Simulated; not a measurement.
**AlP: stress in a strained cell**

AlP is deformed so: z strained by -2 % at fixed volume. What stress and forces result, by LAPW, PAW and all-electron datasets made for the crystal?

The COD entry's cell or inner coordinates are ideal or old and differ from later refinements, so a difference from it is no clean test against experiment.

Method: DFT PBE, scalar-relativistic.

1 further run of the same task is left out (it didn't finish).

## (1) The system as given

Symmetry: F-43m, No. 216, cubic system. Conventional cell: a = 5.451 Å, b = 5.451 Å, c = 5.451 Å, α = 90.00°, β = 90.00°, γ = 90.00°. Al (site symmetry -43m) is surrounded by 4 P at 2.36 Å. Around P (site symmetry -43m) lie 4 Al at 2.36 Å.

Structure file:

```cif
data_structure
_symmetry_space_group_name_H-M 'P 1'
_symmetry_Int_Tables_number 1
_cell_length_a 3.8544
_cell_length_b 3.8544
_cell_length_c 3.8544
_cell_angle_alpha 60.000
_cell_angle_beta 60.000
_cell_angle_gamma 60.000
_cell_volume 40.49
loop_
_atom_site_label
_atom_site_type_symbol
_atom_site_fract_x
_atom_site_fract_y
_atom_site_fract_z
_atom_site_occupancy
Al1 Al 0.00000 0.00000 0.00000 1
P1 P 0.75000 0.75000 0.75000 1
```

Atoms are numbered in the order of the input: Al1, P2.

## (2) The deformed structure

Space group F-43m before, I-4m2 after.

## (3) LAPW, all electrons

Contents of input.yaml:

```yaml
crystal:
  lattice:
    - [0.0, 2.7531707603, 2.67099]
    - [2.7531707603, 0.0, 2.67099]
    - [2.7531707603, 2.7531707603, 0.0]
  atoms:
    - { symbol: Al, position: [0.0, 0.0, 0.0] }
    - { symbol: P, position: [0.75, 0.75, 0.75] }
kpoints:
  mp_grid: { grid: [13, 13, 13] }
scf:
  occupations: { method: fermi_dirac, width: 0.03 }
hamiltonian:
  xc: pbe
  pseudopotentials: { kind: all_electron, lapw: { basis_error: 0.00025 } }
output:
  forces: true
  stress: true
  eigenvalues: true
```

What it wrote (excerpt; [...] marks lines left out):

```text
LAPW: plane waves up to 8.318 Å⁻¹, error target 2.5e-4 eV per atom; small_component_spin mean_spin; Al in spheres of 1.208 Å, 11 of its electrons in bands, Dirac shells []; P in spheres of 1.152 Å, 13 of its electrons in bands, Dirac shells []
[...]
Pseudopotentials: kind: all_electron
Pseudopotential: Al, LAPW, valence charge 11, Koelling and Harmon's equation, gaussian nucleus
Pseudopotential: P, LAPW, valence charge 13, Koelling and Harmon's equation, gaussian nucleus
Functional definition: PBE
[...]
Crystal: 2 atoms, lattice volume = 40.492 Å³
Basis set: ecut = 263.6197989386538 eV, 395 PW (Γ), exchange–correlation at level 2
Bands: 16, of which v1, the nominal top of the filled ones, is band 12 counted from 1 (11 counted from 0)
Symmetry: 8 space group operations
Space group: I-4m2 (ITA 119), of the structure as read, at distance tolerance 3.4e-5 Å
k-points: 196 of 2197 (time reversal used)
[...]
SCF iter   1: F=—  HF=-15918.090159 eV  |F-HF|=—  |Δ(HF+E_count)|=         —  Δρ=4.52e-2  dr2=1.23e0  ethr=5.11e-3  ⟨swp⟩=2.0  Hψ=22888  notcnv=0
[...]
the basis was enlarged: its passes take 2.8 MiB over the memory plan, 1 of 1 planned eigensolver slots
[...]
SCF iter   6: F=-15917.750407 eV  HF=-15917.750406 eV  |F-HF|=1.30e-7  |Δ(HF+E_count)|=   2.47e-6  Δρ=1.61e-5  dr2=7.35e-8  ethr=6.85e-9  ⟨swp⟩=3.0  Hψ=8764  notcnv=0
[...]
SCF converged after 6 iterations
Free energy (F): -15917.750407 eV
[...]
E sigma→0 (E₀):  -15917.750407 eV
Fermi energy:    7.137846 eV
[...]
--- Forces (eV/Å), atoms counted from 1 ---
  atom   1  Al    -0.00000000    -0.00000000     0.00000000
  atom   2  P      0.00000000     0.00000000     0.00000000
[...]
--- Stress (GPa, compression-positive) ---
        2.052177       0.000000      -0.000000
        0.000000       2.052177       0.000000
       -0.000000       0.000000       3.832948
  P = ⅓ Tr σ = 2.6458 GPa (26.458 kbar)
--- Band table (eV; the first three rows and the last of 196) ---
  k-point 0: bands = ["-160.4529", "-110.9214", "-110.9214", "-110.9186", "-96.0799", "-57.5479", "-57.5397", "-57.5397", "-5.1930", "6.2956", "6.2956", "6.4328", "9.6774", "10.8880", "10.9245", "10.9245"]
[...]
```

It took 44 s on 1 thread, shared host.

This run gives: pressure 2.65 GPa; gap on the k mesh 1.42 eV (an odd mesh misses the zone boundary).

## (4) PAW with frozen cores

input.yaml: that of step 3 with these lines changed.

```diff
@@ -14,3 +14,3 @@
   xc: pbe
-  pseudopotentials: { kind: all_electron, lapw: { basis_error: 0.00025 } }
+  pseudopotentials: { kind: paw }
 output:
@@ -19 +19,2 @@
   eigenvalues: true
+  efg: { contact_densities: true }
```

What it wrote (excerpt; [...] marks lines left out):

```text
[...]
Pseudopotentials: kind: paw
Pseudopotential: Al, paw, valence charge 3, recommended cutoff 420 eV (normal)
Pseudopotential: P, paw, valence charge 5, recommended cutoff 420 eV (normal)
[... 1 set-up line as earlier in the session ...]
[...]
Crystal: 2 atoms, lattice volume = 40.492 Å³
Basis set: ecut = 420 eV, 813 PW (Γ), exchange–correlation on 54×54×54 points (8 copies of the dense FFT grid, shifted against one another)
Bands: 8, of which v1, the nominal top of the filled ones, is band 4 counted from 1 (3 counted from 0)
[... 2 set-up lines as earlier in the session ...]
k-points: 196 of 2197 (time reversal used)
[...]
SCF iter   1: F=—  HF=-1294.429112 eV  |F-HF|=—  |Δ(HF+E_count)|=         —  Δρ=1.24e-3  dr2=1.02e-3  ethr=1.77e-3  ⟨swp⟩=6.4  Hψ=14990  notcnv=0
[...]
E sigma→0 (E₀):  -1294.428973 eV
Fermi energy:    5.890843 eV
[...]
--- Forces (eV/Å), atoms counted from 1 ---
  atom   1  Al    -0.00000000     0.00000000    -0.00000000
  atom   2  P      0.00000000    -0.00000000     0.00000000
[...]
--- Stress (GPa, compression-positive) ---
        2.109194       0.000000      -0.000000
        0.000000       2.109194       0.000000
        0.000000       0.000000       3.884287
  P = ⅓ Tr σ = 2.7009 GPa (27.009 kbar)
--- PAW observables at the nuclei: V_zz in 10²¹ V/m², potentials from the cell's mean, atoms counted from 1 ---
  atom   1  Al V_zz =    +0.263654   η = 0.0000   by run symmetry: allowed
            electrostatic potential = -1227.056822 V   contact ρ = 10084.164345 e/Å³
  atom   2  P  V_zz =    -0.342236   η = 0.0000   by run symmetry: allowed
            electrostatic potential = -1493.480686 V   contact ρ = 16017.204445 e/Å³
--- Band table (eV; the first three rows and the last of 196) ---
  k-point 0: bands = ["-6.4348", "5.0481", "5.0481", "5.1851", "8.4360", "9.6441", "9.6802", "9.6802"]
[...]
```

Run time: 8.4 s. Hardware: 1 thread, shared host.

Read from it: pressure 2.70 GPa; gap on the k mesh 1.42 eV (an odd mesh misses the zone boundary); Vzz Al1 0.26 (η = 0.00), P2 -0.34 (η = 0.00) (10²¹ V/m²).

## (5) All-electron PAW on datasets made for the crystal

input.yaml: that of step 4 with these lines changed.

```diff
@@ -14,3 +14,3 @@
   xc: pbe
-  pseudopotentials: { kind: paw }
+  pseudopotentials: { kind: all_electron, datasets: crystal }
 output:
```

What it wrote (excerpt; [...] marks lines left out):

```text
[...]
[... 1 set-up line as earlier in the session ...]
Pseudopotential: Al, paw, valence charge 11, recommended cutoff 180 eV (normal), Koelling and Harmon's equation, gaussian nucleus
Pseudopotential: P, paw, valence charge 5, recommended cutoff 180 eV (normal), Koelling and Harmon's equation, gaussian nucleus
[... 1 set-up line as earlier in the session ...]
[...]
Crystal: 2 atoms, lattice volume = 40.492 Å³
Basis set: ecut = 180 eV, 225 PW (Γ), exchange–correlation on 48×48×48 points (8 copies of the dense FFT grid, shifted against one another)
Bands: 8, of which v1, the nominal top of the filled ones, is band 4 counted from 1 (3 counted from 0)
[... 2 set-up lines as earlier in the session ...]
k-points: 196 of 2197 (time reversal used)
[...]
--- Forces (eV/Å), atoms counted from 1 ---
  atom   1  Al    -0.00000000     0.00000000     0.00000000
  atom   2  P      0.00000000     0.00000000     0.00000000
[...]
--- Stress (GPa, compression-positive) ---
        2.050206       0.000000       0.000000
        0.000000       2.050206       0.000000
        0.000000       0.000000       3.830909
  P = ⅓ Tr σ = 2.6438 GPa (26.438 kbar)
  It holds what live shells' own plane waves past their cutoff add
--- PAW observables at the nuclei: V_zz in 10²¹ V/m², potentials from the cell's mean, atoms counted from 1 ---
  atom   1  Al V_zz =    +0.269571   η = 0.0000   by run symmetry: allowed
            electrostatic potential = -1226.912913 V   contact ρ = 10090.299825 e/Å³
  atom   2  P  V_zz =    -0.338176   η = 0.0000   by run symmetry: allowed
            electrostatic potential = -1493.205201 V   contact ρ = 16030.156316 e/Å³
--- Band table (eV; the first three rows and the last of 196) ---
  k-point 0: bands = ["-5.1928", "6.2957", "6.2957", "6.4329", "9.6778", "10.8882"]
[...]
```

It took 14 s on 1 thread, shared host.

This run gives: pressure 2.64 GPa; gap on the k mesh 1.42 eV (an odd mesh misses the zone boundary); Vzz Al1 0.27 (η = 0.00), P2 -0.34 (η = 0.00) (10²¹ V/m²).

## (6) Side by side

Stress (GPa, compression positive):

```tsv
method	xx	yy	zz	yz	xz	xy
LAPW	2.05	2.05	3.83	0.00	0.00	0.00
PAW	2.11	2.11	3.88	0.00	0.00	0.00
crystal datasets	2.05	2.05	3.83	0.00	0.00	0.00
```

| method | pressure (GPa) | gap on the k mesh (eV) | Vzz Al1 (10²¹ V/m²) | Vzz P2 (10²¹ V/m²) | SCF cycles, all passes | time |
| --- | --- | --- | --- | --- | --- | --- |
| LAPW | 2.65 | 1.42 | – | – | 6 | 44 s |
| PAW | 2.70 | 1.42 | 0.26 | -0.34 | 6 | 8.4 s |
| crystal datasets | 2.64 | 1.42 | 0.27 | -0.34 | 8 | 14 s |

## (7) Outcome

```
                                 quantity                                           value
                                 pressure  LAPW 2.65, PAW 2.70, crystal datasets 2.64 GPa
largest shear or deviatoric stress (LAPW)                                        1.19 GPa
```

What this shows: The largest part of the stress beyond the pressure is 1.19 GPa in size, in the zz component; the atoms are carried along and not relaxed. No run of the undeformed cell stands beside it, so the pressure holds what the given cell had before the change. PAW: stress within 0.06 GPa of LAPW. Crystal datasets: stress within 0.01 GPa of LAPW.
